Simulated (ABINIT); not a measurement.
A run of ABINIT 10.8.3 (patched build):

run.abi

```
pp_dirpath "./"
pseudos "Sn.GGA_PBE-JTH.xml, Sr.GGA_PBE-JTH.xml, Ga.GGA_PBE-JTH.xml, H.GGA_PBE-JTH.xml"

acell 4.4829 4.4829 5.1912 Angstrom
rprim
     1.0000000000     0.0000000000     0.0000000000
    -0.5000000000     0.8660254038     0.0000000000
     0.0000000000     0.0000000000     1.0000000000
ntypat 4
znucl 50 38 31 1
natom 4
typat 1 2 3 4
xred
     0.3333333333     0.6666666667     0.4521000000
     0.0000000000     0.0000000000     0.0000000000
     0.6666666667     0.3333333333     0.6006000000
     0.6666666667     0.3333333333     0.9366000000

ecut 25.0
pawecutdg 47.0

kptopt 1
ngkpt 7 7 5
nshiftk 1
shiftk 0.0 0.0 0.0

ixc 11

nband 23
occopt 3
tsmear 0.05 eV

nstep 100
tolvrs 1.0e-9

iomode 3
prtwf 0
prtden 0
prteig 0
prtebands 0
enunit 2
```

Potentials or basis: JTH PAW PBE v2.0.

Run with:

```sh
$ abinit run.abi > log 2>&1
```

Hardware: 1 thread of Arm Neoverse V1, with other jobs on the host.

Task: Estimate the wall time of this run.

Result: Wall time 2.4 min on 1 thread of Arm Neoverse V1 (shared host), peak memory 0.21 GiB. Counts: scf iterations 15, mpi ranks 1, k points 32, bands 23, plane waves 3669.
